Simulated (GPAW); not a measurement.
# SrB6 (Pm-3m) in GPAW: reference runs

How does SrB6 come out in PBE? The cell is run as given and disturbed.

Everything below comes from runs of GPAW 26.7.0. Logs are shortened: lines on timing, memory, paths and dates and some standing lists are left out, and cuts for length are marked. The log counts tension as positive stress, the text compression.

**Measured values to compare with.**

From “Bulk Band Gaps in Divalent Hexaborides”, 2001, arxiv:cond-mat/0107429, for a bulk crystal of SrB6: band gap 1.15 ± 0.1 eV.

How close the calculation comes is told below.

**1. The crystal as given**

It takes space group Pm-3m (No. 221, cubic). Conventional cell: a = 4.190 Å, b = 4.190 Å, c = 4.190 Å, α = 90.00°, β = 90.00°, γ = 90.00°. Sr (site symmetry m-3m) is surrounded by 24 B at 3.09 Å. B (site symmetry 4mm) is surrounded by 5 B at 1.73 to 1.74 Å.

**2. Single point, PBE**

File run.py:

```python
from ase import Atoms
from ase.dft.bandgap import bandgap
from ase.io import write
from ase.units import Bohr, GPa
from gpaw import GPAW, PW
from gpaw.elf import elf_from_dft_calculation

atoms = Atoms(['Sr', 'B', 'B', 'B', 'B', 'B', 'B'],
              cell=[[4.19, 0.0, 0.0],
                    [0.0, 4.19, 0.0],
                    [0.0, 0.0, 4.19]],
              scaled_positions=[[0.0, 0.0, 0.0],
                                [0.5, 0.793, 0.5],
                                [0.5, 0.207, 0.5],
                                [0.793, 0.5, 0.5],
                                [0.207, 0.5, 0.5],
                                [0.5, 0.5, 0.793],
                                [0.5, 0.5, 0.207]],
              pbc=True)

calc = GPAW(mode=PW(800),
            xc='PBE',
            kpts={'size': (6, 6, 6), 'gamma': True},
            occupations={'name': 'fermi-dirac', 'width': 0.05},
            nbands=29,
            convergence={'density': 1e-05, 'energy': 1e-05},
            maxiter=150,
            txt='gpaw.txt')
atoms.calc = calc
energy = atoms.get_potential_energy()
forces = atoms.get_forces()
stress = atoms.get_stress()
calc.write('gs.gpw')
write('result.traj', atoms)
print(f'Energy: {energy:.6f} eV')
print('Forces (eV/A):')
print(forces.round(4))
print('Stress (GPa):', (stress / GPa).round(3))
print('Fermi level:', round(calc.get_fermi_level(), 4), 'eV')
print(f'Gap: {bandgap(calc)[0]:.4f} eV, direct: {bandgap(calc, direct=True)[0]:.4f} eV')

# fields on the real-space grid
write('density.cube', atoms, data=calc.get_pseudo_density() * Bohr**3)
write('potential.cube', atoms, data=calc.get_electrostatic_potential())
write('elf.cube', atoms, data=elf_from_dft_calculation(calc).data)
```

Potentials or basis: GPAW PAW data sets (gpaw-data 1.2.1), pw.

Command:

```console
> OMP_NUM_THREADS=1 python run.py
```

gpaw.txt:

```text
__  _  _
 | _ |_)|_||  |
 |__||  | ||/\| - 26.7.0

Input parameters:
  mode=PW(ecut=800.0),
  convergence={'density': 1e-05, 'energy': 1e-05},
  kpts=MonkhorstPack(size=(6, 6, 6), gamma=True),
  maxiter=150,
  nbands=29,
  occupations=Occupations(name='fermi-dirac', width=0.05),
  xc=XC(name='PBE')

Diagonalizing LCAO Hamiltonian
Converting LCAO to pw mode
    .---------.
   /|         |
  / |         |
 *  |  BB     |
 |  |B    B   |
 |  .--B------.
 | /         /
 |/         /
 Sr--------*

Atoms  # Å, Bohr magnetons
|   | symbol |        x |        y |        z |    initial magnetic moments |
|---|--------|----------|----------|----------|-----------------------------|
| 0 |     Sr | 0.000000 | 0.000000 | 0.000000 | ( 0.0000,  0.0000,  0.0000) |
| 1 |      B | 2.095000 | 3.322670 | 2.095000 | ( 0.0000,  0.0000,  0.0000) |
| 2 |      B | 2.095000 | 0.867330 | 2.095000 | ( 0.0000,  0.0000,  0.0000) |
| 3 |      B | 3.322670 | 2.095000 | 2.095000 | ( 0.0000,  0.0000,  0.0000) |
| 4 |      B | 0.867330 | 2.095000 | 2.095000 | ( 0.0000,  0.0000,  0.0000) |
| 5 |      B | 2.095000 | 2.095000 | 3.322670 | ( 0.0000,  0.0000,  0.0000) |
| 6 |      B | 2.095000 | 2.095000 | 0.867330 | ( 0.0000,  0.0000,  0.0000) |

Unit cell  # Å
| periodic |        x |        y |        z |  lengths |    angles |
|----------|----------|----------|----------|----------|-----------|
|      yes | 4.190000 | 0.000000 | 0.000000 | 4.190000 | 90.000000 |
|      yes | 0.000000 | 4.190000 | 0.000000 | 4.190000 | 90.000000 |
|      yes | 0.000000 | 0.000000 | 4.190000 | 4.190000 | 90.000000 |

Number of symmetries: 48
Symmetry operations  # r_c * U_cc + t_c -> r_c
|    | kind |            matrix            |
|----|------|------------------------------|
|  0 |  E   |  1, 0, 0,  0, 1, 0,  0, 0, 1 |
|  1 |  σ   |  1, 0, 0,  0, 1, 0,  0, 0,-1 |
|  2 |  σ   |  1, 0, 0,  0, 0, 1,  0, 1, 0 |
|  3 |  C4  |  1, 0, 0,  0, 0, 1,  0,-1, 0 |
|  4 |  C4  |  1, 0, 0,  0, 0,-1,  0, 1, 0 |
|  5 |  σ   |  1, 0, 0,  0, 0,-1,  0,-1, 0 |
|  6 |  σ   |  1, 0, 0,  0,-1, 0,  0, 0, 1 |
|  7 |  C2  |  1, 0, 0,  0,-1, 0,  0, 0,-1 |
|  8 |  σ   |  0, 1, 0,  1, 0, 0,  0, 0, 1 |
|  9 |  C2  |  0, 1, 0,  1, 0, 0,  0, 0,-1 |
| 10 |  C3  |  0, 1, 0,  0, 0, 1,  1, 0, 0 |
| 11 |  S6  |  0, 1, 0,  0, 0, 1, -1, 0, 0 |
| 12 |  S6  |  0, 1, 0,  0, 0,-1,  1, 0, 0 |
| 13 |  C3  |  0, 1, 0,  0, 0,-1, -1, 0, 0 |
| 14 |  C4  |  0, 1, 0, -1, 0, 0,  0, 0, 1 |
| 15 |  S4  |  0, 1, 0, -1, 0, 0,  0, 0,-1 |
| 16 |  C3  |  0, 0, 1,  1, 0, 0,  0, 1, 0 |
| 17 |  S6  |  0, 0, 1,  1, 0, 0,  0,-1, 0 |
| 18 |  σ   |  0, 0, 1,  0, 1, 0,  1, 0, 0 |
| 19 |  C4  |  0, 0, 1,  0, 1, 0, -1, 0, 0 |
| 20 |  C2  |  0, 0, 1,  0,-1, 0,  1, 0, 0 |
| 21 |  S4  |  0, 0, 1,  0,-1, 0, -1, 0, 0 |
| 22 |  S6  |  0, 0, 1, -1, 0, 0,  0, 1, 0 |
| 23 |  C3  |  0, 0, 1, -1, 0, 0,  0,-1, 0 |
| 24 |  S6  |  0, 0,-1,  1, 0, 0,  0, 1, 0 |
| 25 |  C3  |  0, 0,-1,  1, 0, 0,  0,-1, 0 |
| 26 |  C4  |  0, 0,-1,  0, 1, 0,  1, 0, 0 |
| 27 |  σ   |  0, 0,-1,  0, 1, 0, -1, 0, 0 |
| 28 |  S4  |  0, 0,-1,  0,-1, 0,  1, 0, 0 |
| 29 |  C2  |  0, 0,-1,  0,-1, 0, -1, 0, 0 |
| 30 |  C3  |  0, 0,-1, -1, 0, 0,  0, 1, 0 |
| 31 |  S6  |  0, 0,-1, -1, 0, 0,  0,-1, 0 |
| 32 |  C4  |  0,-1, 0,  1, 0, 0,  0, 0, 1 |
| 33 |  S4  |  0,-1, 0,  1, 0, 0,  0, 0,-1 |
| 34 |  S6  |  0,-1, 0,  0, 0, 1,  1, 0, 0 |
| 35 |  C3  |  0,-1, 0,  0, 0, 1, -1, 0, 0 |
| 36 |  C3  |  0,-1, 0,  0, 0,-1,  1, 0, 0 |
| 37 |  S6  |  0,-1, 0,  0, 0,-1, -1, 0, 0 |
| 38 |  σ   |  0,-1, 0, -1, 0, 0,  0, 0, 1 |
| 39 |  C2  |  0,-1, 0, -1, 0, 0,  0, 0,-1 |
[... 75 lines left out ...]
    |    p |        |       4.386 |    1.291 |
    |    d |        |       0.000 |    1.254 |

    Using partial waves for Sr as LCAO basis

  B:
    name:    Boron
    Z:       5.0
    valence: 3
    core:    2
    charge:  0.0  # [|e|]
    compensation charges:
      type: gauss
      rc: 0.20  # [Å]
      lmax: 2
    cutoffs:
      filter: 1.14  # [Å]
      core: 1.38  # [Å]
    projectors
    | kind |    occ | energy [eV] | rcut [Å] |
    |------|--------|-------------|----------|
    |   2s |  2.000 |      -9.443 |    0.635 |
    |   2p |  1.000 |      -3.606 |    0.635 |
    |    s |        |      17.768 |    0.635 |
    |    p |        |      23.605 |    0.635 |
    |    d |        |       0.000 |    0.635 |

    Using partial waves for B as LCAO basis

Reference energy: -90513.707411  # eV

eigensolver:
  PPCG
  Converge bands: occupied
  niter=2

density mixing:
  MSR1-Mixer
  Pratt-step length: 0.05
  Maximum mixing coefficient: 0.75
  Old densities: 10
  SVD Regularization: 0.005
  Good broyden scale: 1.0
  Trust region scale: 1.0
  Backstep threshold: 4.0
  History deletion threshold: 6.0
  Fourier metric: weight=20.0, sigma=0.015

occupation numbers:
  Fermi-Dirac:
    width: 0.0500  # eV

poisson solver:
  ecut: 6400.0  # eV

xc functional:
  name: PBE with 2 nearest neighbor stencil

convergence criteria:
[... 6 lines left out ...]
|iter     | |      energy | eigst |  dens |
|---------|-|-------------|-------|-------|
|iter:   1| |  -49.277360 | +0.22 |       |
|iter:   2| |  -48.441505 | -1.38 | -0.80 |
|iter:   3| |  -45.014400 | -0.93 | -0.84 |
|iter:   4| |  -44.996711 | -2.85 | -1.65 |
|iter:   5| |  -45.000293 | -3.70 | -1.97 |
|iter:   6| |  -45.000459 | -4.69 | -2.64 |
|iter:   7| |  -45.000398c| -5.84 | -3.32 |
|iter:   8| |  -45.000401c| -7.58c| -4.08 |
|iter:   9| |  -45.000402c| -8.52c| -4.56 |
|iter:  10| |  -45.000402c| -9.33c| -5.49c|

Converged in 10 steps
Energy contributions relative to reference atoms: (reference = -90513.707411)

Energy contributions:
  Kinetic:          41.354946
  Coulomb:         -32.064338
  Zero:             -0.224300
  External:          0.000000
  Xc:              -54.066046
  Entropy:          -0.001326
  Spinorbit:         0.000000
  ----------------------------
  Free energy:     -45.001065
  Extrapolated:    -45.000402

dipole moment: (-16.442647, -16.442647, -16.442647)  # |e|*Ang

Fermi level: 7.283
Eigenvalues  # (at kpt = [0.000, 0.000, 0.000])
| band index |      eig [eV] | occ [0-2] |
|------------|---------------|-----------|
|          0 |       -27.371 |     2.000 |
|        ... |               |           |
|          6 |         0.880 |     2.000 |
|          7 |         0.880 |     2.000 |
|          8 |         0.880 |     2.000 |
|          9 |         2.267 |     2.000 |
|         10 |         2.267 |     2.000 |
|         11 |         6.845 |     2.000 |
[... 8 lines left out ...]
|         20 |        13.817 |     0.000 |
|         21 |        13.817 |     0.000 |
|        ... |               |           |
|         28 |        20.722 |     0.000 |

Gap: 0.195 eV
Transition (v -> c):
  (s=0, k=10, n=13, [0.50, 0.00, 0.00]) -> (s=0, k=10, n=14, [0.50, 0.00, 0.00])
No difference between direct/indirect transitions

Forces  # eV/Ang
|        x |        y |        z |
|----------|----------|----------|
|  0.00000 |  0.00000 |  0.00000 |  # Sr   0
|  0.00000 |  0.95056 |  0.00000 |  # B    1
|  0.00000 | -0.95056 |  0.00000 |  # B    2
|  0.95056 |  0.00000 |  0.00000 |  # B    3
| -0.95056 |  0.00000 |  0.00000 |  # B    4
|  0.00000 |  0.00000 |  0.95056 |  # B    5
|  0.00000 |  0.00000 | -0.95056 |  # B    6

Stress tensor  # eV/Ang^3
|         x |         y |         z |
|-----------|-----------|-----------|
| -0.013432 |  0.000000 |  0.000000 |
|  0.000000 | -0.013432 |  0.000000 |
|  0.000000 |  0.000000 | -0.013432 |

# Writing to gs.gpw (mode='')
```

stdout:

```text
Energy: -45.000402 eV
Forces (eV/A):
[[ 0.      0.      0.    ]
 [ 0.      0.9506  0.    ]
 [ 0.     -0.9506  0.    ]
 [ 0.9506  0.      0.    ]
 [-0.9506  0.      0.    ]
 [ 0.      0.      0.9506]
 [ 0.      0.     -0.9506]]
Stress (GPa): [-2.152 -2.152 -2.152  0.     0.     0.   ]
Fermi level: 7.2834 eV
Gap: 0.1949 eV, direct: 0.1949 eV
```

Run time: 39 s. Hardware: 1 thread of Arm Neoverse V2, shared host; peak memory 0.22 GiB.

What came out:

| Property | Result |
| --- | --- |
| Free energy | -45.0011 eV |
| Pressure | 2.2 GPa |
| Largest force | 0.951 eV/Å |
| Band gap on the k mesh | 0.19 eV, direct |

Forces on the atoms (eV/Å):
```
Sr   0.000  0.000  0.000
B    0.000  0.951  0.000
B    0.000 -0.951  0.000
B    0.951  0.000  0.000
B   -0.951  0.000  0.000
B    0.000  0.000  0.951
B    0.000  0.000 -0.951
```

Levels at points of the mesh, in eV from the valence-band top:
```
           k point  band 10  band 11  band 12  band 13  band 14  band 15  band 16  band 17  band 18  band 19
(0.00, 0.00, 0.00)    -4.91    -4.91    -0.33    -0.33    -0.33     3.08     3.08     3.08     4.30     4.30
(0.50, 0.00, 0.00)    -4.50    -2.03    -2.03    -1.45     0.00     0.19     3.79     3.79     4.67     6.81
(0.50, 0.50, 0.00)    -4.49    -2.54    -2.54    -1.17    -1.17     3.59     3.59     5.35     5.43     6.00
(0.50, 0.50, 0.50)    -3.61    -3.61    -0.85    -0.85    -0.85     5.10     5.66     6.91     6.91     6.91
```

**3. Single point, PBE (atoms moved at random, drawn with an rms of 0.05 Å)**

File run.py:

```python
from ase import Atoms
from ase.dft.bandgap import bandgap
from ase.io import write
from ase.units import GPa
from gpaw import GPAW, PW

atoms = Atoms(['Sr', 'B', 'B', 'B', 'B', 'B', 'B'],
              cell=[[4.19, 0.0, 0.0],
                    [0.0, 4.19, 0.0],
                    [0.0, 0.0, 4.19]],
              scaled_positions=[[-0.005837, -0.003553, 0.0087],
                                [0.521475, 0.797304, 0.498045],
                                [0.508924, 0.213039, 0.50587],
                                [0.790639, 0.495829, 0.4969],
                                [0.216422, 0.498029, 0.503642],
                                [0.506374, 0.503232, 0.791298],
                                [0.50705, 0.506793, 0.200582]],
              pbc=True)

calc = GPAW(mode=PW(800),
            xc='PBE',
            kpts={'size': (6, 6, 6), 'gamma': True},
            occupations={'name': 'fermi-dirac', 'width': 0.05},
            nbands=29,
            convergence={'density': 1e-05, 'energy': 1e-05},
            maxiter=150,
            txt='gpaw.txt')
atoms.calc = calc
energy = atoms.get_potential_energy()
forces = atoms.get_forces()
stress = atoms.get_stress()
calc.write('gs.gpw')
write('result.traj', atoms)
print(f'Energy: {energy:.6f} eV')
print('Forces (eV/A):')
print(forces.round(4))
print('Stress (GPa):', (stress / GPa).round(3))
print('Fermi level:', round(calc.get_fermi_level(), 4), 'eV')
print(f'Gap: {bandgap(calc)[0]:.4f} eV, direct: {bandgap(calc, direct=True)[0]:.4f} eV')
```

Potentials or basis: GPAW PAW data sets (gpaw-data 1.2.1), pw.

Command:

```console
> OMP_NUM_THREADS=1 python run.py
```

gpaw.txt:

```text
__  _  _
 | _ |_)|_||  |
 |__||  | ||/\| - 26.7.0

Input parameters:
  mode=PW(ecut=800.0),
  convergence={'density': 1e-05, 'energy': 1e-05},
  kpts=MonkhorstPack(size=(6, 6, 6), gamma=True),
  maxiter=150,
  nbands=29,
  occupations=Occupations(name='fermi-dirac', width=0.05),
  xc=XC(name='PBE')

Diagonalizing LCAO Hamiltonian
Converting LCAO to pw mode
    .---------.
   /|         |
  / |         |
 *  |   BB    |
 |  |B    B   |
 |  .--BB-----Sr
 | /         /
 |/         /
 *---------*

Atoms  # Å, Bohr magnetons
|   | symbol |         x |         y |        z |    initial magnetic moments |
|---|--------|-----------|-----------|----------|-----------------------------|
| 0 |     Sr | -0.024457 | -0.014887 | 0.036453 | ( 0.0000,  0.0000,  0.0000) |
| 1 |      B |  2.184980 |  3.340704 | 2.086809 | ( 0.0000,  0.0000,  0.0000) |
| 2 |      B |  2.132392 |  0.892633 | 2.119595 | ( 0.0000,  0.0000,  0.0000) |
| 3 |      B |  3.312777 |  2.077524 | 2.082011 | ( 0.0000,  0.0000,  0.0000) |
| 4 |      B |  0.906808 |  2.086742 | 2.110260 | ( 0.0000,  0.0000,  0.0000) |
| 5 |      B |  2.121707 |  2.108542 | 3.315539 | ( 0.0000,  0.0000,  0.0000) |
| 6 |      B |  2.124540 |  2.123463 | 0.840439 | ( 0.0000,  0.0000,  0.0000) |

Unit cell  # Å
| periodic |        x |        y |        z |  lengths |    angles |
|----------|----------|----------|----------|----------|-----------|
|      yes | 4.190000 | 0.000000 | 0.000000 | 4.190000 | 90.000000 |
|      yes | 0.000000 | 4.190000 | 0.000000 | 4.190000 | 90.000000 |
|      yes | 0.000000 | 0.000000 | 4.190000 | 4.190000 | 90.000000 |

Number of symmetries: 1
Symmetry operations  # r_c * U_cc + t_c -> r_c
|   | kind |            matrix            |
|---|------|------------------------------|
| 0 |  E   |  1, 0, 0,  0, 1, 0,  0, 0, 1 |

BZ-sampling:
  Number of BZ points: 216
  Number of IBZ points: 112

  Monkhorst-Pack size: [6, 6, 6]
  Monkhorst-Pack shift: [0.08333333333333333, 0.08333333333333333, 0.08333333333333333]

K-points  # in reciprocal-cell coordinates
|     |                                coordinates |     weight |
|-----|--------------------------------------------|------------|
|   0 | (  0.00000000,   0.00000000,   0.00000000) | 0.00462963 |
|   1 | (  0.00000000,   0.00000000,   0.16666667) | 0.00925926 |
|   2 | (  0.00000000,   0.00000000,   0.33333333) | 0.00925926 |
|   3 | (  0.00000000,   0.00000000,   0.50000000) | 0.00462963 |
|   4 | (  0.00000000,   0.16666667,  -0.33333333) | 0.00925926 |
|   5 | (  0.00000000,   0.16666667,  -0.16666667) | 0.00925926 |
|   6 | (  0.00000000,   0.16666667,   0.00000000) | 0.00925926 |
|   7 | (  0.00000000,   0.16666667,   0.16666667) | 0.00925926 |
|   8 | (  0.00000000,   0.16666667,   0.33333333) | 0.00925926 |
|   9 | (  0.00000000,   0.16666667,   0.50000000) | 0.00925926 |
[... 67 lines left out ...]
    |   2s |  2.000 |      -9.443 |    0.635 |
    |   2p |  1.000 |      -3.606 |    0.635 |
    |    s |        |      17.768 |    0.635 |
    |    p |        |      23.605 |    0.635 |
    |    d |        |       0.000 |    0.635 |

    Using partial waves for B as LCAO basis

Reference energy: -90513.707411  # eV

eigensolver:
  PPCG
  Converge bands: occupied
  niter=2

density mixing:
  MSR1-Mixer
  Pratt-step length: 0.05
  Maximum mixing coefficient: 0.75
  Old densities: 10
  SVD Regularization: 0.005
  Good broyden scale: 1.0
  Trust region scale: 1.0
  Backstep threshold: 4.0
  History deletion threshold: 6.0
  Fourier metric: weight=20.0, sigma=0.015

occupation numbers:
  Fermi-Dirac:
    width: 0.0500  # eV

poisson solver:
  ecut: 6400.0  # eV

xc functional:
  name: PBE with 2 nearest neighbor stencil

convergence criteria:
[... 6 lines left out ...]
|iter     | |      energy | eigst |  dens |
|---------|-|-------------|-------|-------|
|iter:   1| |  -49.281482 | +0.24 |       |
|iter:   2| |  -48.393443 | -1.53 | -0.79 |
|iter:   3| |  -44.840013 | -0.95 | -0.83 |
|iter:   4| |  -44.841446 | -2.96 | -1.66 |
|iter:   5| |  -44.845055 | -3.82 | -1.99 |
|iter:   6| |  -44.845254 | -4.94 | -2.68 |
|iter:   7| |  -44.845249c| -6.04 | -3.42 |
|iter:   8| |  -44.845250c| -7.24 | -3.98 |
|iter:   9| |  -44.845251c| -8.40c| -4.37 |
|iter:  10| |  -44.845251c| -7.94c| -4.97 |
|iter:  11| |  -44.845251c| -9.03c| -5.64c|

Converged in 11 steps
Energy contributions relative to reference atoms: (reference = -90513.707411)

Energy contributions:
  Kinetic:          42.748175
  Coulomb:         -33.016911
  Zero:             -0.224914
  External:          0.000000
  Xc:              -54.351235
  Entropy:          -0.000732
  Spinorbit:         0.000000
  ----------------------------
  Free energy:     -44.845617
  Extrapolated:    -44.845251

dipole moment: (16.040066, 16.282155, -15.832575)  # |e|*Ang

Fermi level: 7.268
Eigenvalues  # (at kpt = [0.000, 0.000, 0.000])
| band index |      eig [eV] | occ [0-2] |
|------------|---------------|-----------|
|          0 |       -27.381 |     2.000 |
|        ... |               |           |
|          6 |         0.673 |     2.000 |
|          7 |         0.877 |     2.000 |
|          8 |         0.947 |     2.000 |
|          9 |         2.206 |     2.000 |
|         10 |         2.455 |     2.000 |
|         11 |         6.621 |     2.000 |
[... 8 lines left out ...]
|         20 |        13.813 |     0.000 |
|         21 |        13.841 |     0.000 |
|        ... |               |           |
|         28 |        20.876 |     0.000 |

Gap: 0.208 eV
Transition (v -> c):
  (s=0, k=92, n=13, [0.50, 0.00, 0.00]) -> (s=0, k=92, n=14, [0.50, 0.00, 0.00])
No difference between direct/indirect transitions

Forces  # eV/Ang
|        x |        y |        z |
|----------|----------|----------|
|  0.24756 |  0.07730 | -0.11142 |  # Sr   0
| -1.05839 |  0.88772 |  0.14281 |  # B    1
| -0.10573 | -1.71955 | -0.61891 |  # B    2
|  2.81806 |  0.31547 |  0.12691 |  # B    3
| -1.49193 |  0.36385 | -0.48468 |  # B    4
| -0.08656 |  0.29116 |  1.07745 |  # B    5
| -0.32301 | -0.21596 | -0.13218 |  # B    6

Stress tensor  # eV/Ang^3
|         x |         y |         z |
|-----------|-----------|-----------|
| -0.028736 |  0.004716 | -0.003748 |
|  0.004716 | -0.019248 | -0.006716 |
| -0.003748 | -0.006716 | -0.011679 |

# Writing to gs.gpw (mode='')
```

Run time: 3.4 min. Hardware: 1 thread of Arm Neoverse V2, shared host; peak memory 0.47 GiB.

Results:

```
Free energy            : -44.8456 eV
Pressure               : 3.2 GPa
Largest force          : 2.839 eV/Å
Band gap on the k mesh : 0.21 eV, direct
```

Forces in eV/Å, atoms in the order of the input:
```
Sr   0.248  0.077 -0.111
B   -1.058  0.888  0.143
B   -0.106 -1.720 -0.619
B    2.818  0.315  0.127
B   -1.492  0.364 -0.485
B   -0.087  0.291  1.077
B   -0.323 -0.216 -0.132
```

Levels at points of the mesh, in eV from the valence-band top:
| k point | band 11 | band 12 | band 13 | band 14 | band 15 | band 16 | band 17 | band 18 |
| --- | --- | --- | --- | --- | --- | --- | --- | --- |
| (0.00, 0.00, 0.00) | -4.70 | -0.53 | -0.31 | -0.26 | 2.98 | 3.10 | 3.34 | 4.35 |
| (0.00, 0.00, 0.50) | -2.14 | -2.06 | -1.57 | -0.08 | 0.30 | 3.81 | 4.03 | 4.65 |
| (0.00, 0.50, 0.00) | -2.10 | -2.00 | -1.43 | -0.04 | 0.27 | 3.73 | 3.97 | 4.65 |
| (0.00, 0.50, 0.50) | -2.65 | -2.52 | -1.36 | -1.12 | 3.69 | 3.83 | 5.42 | 5.44 |
| (0.50, 0.00, 0.00) | -2.04 | -1.90 | -1.15 | 0.00 | 0.21 | 3.61 | 3.81 | 4.71 |
| (0.50, 0.00, 0.50) | -2.60 | -2.46 | -1.35 | -0.86 | 3.53 | 3.68 | 5.30 | 5.45 |
| (0.50, 0.50, 0.00) | -2.55 | -2.42 | -1.20 | -0.87 | 3.43 | 3.56 | 5.23 | 5.44 |
| (0.50, 0.50, 0.50) | -3.53 | -1.12 | -0.83 | -0.53 | 4.92 | 5.65 | 6.87 | 6.88 |

A k mesh can miss the band edges.

**4. How close it comes**

Step 2. Measured gap of SrB6: 1.15 eV (“Bulk Band Gaps in Divalent Hexaborides”, 2001, arxiv:cond-mat/0107429). This calculation gives 0.19 eV (-0.96 eV). Spin-orbit coupling on Sr is left out. The value is that of PBE on a finite k mesh, which can miss the band edges, without temperature or zero-point motion. Semilocal functionals fall short of measured gaps as a rule.
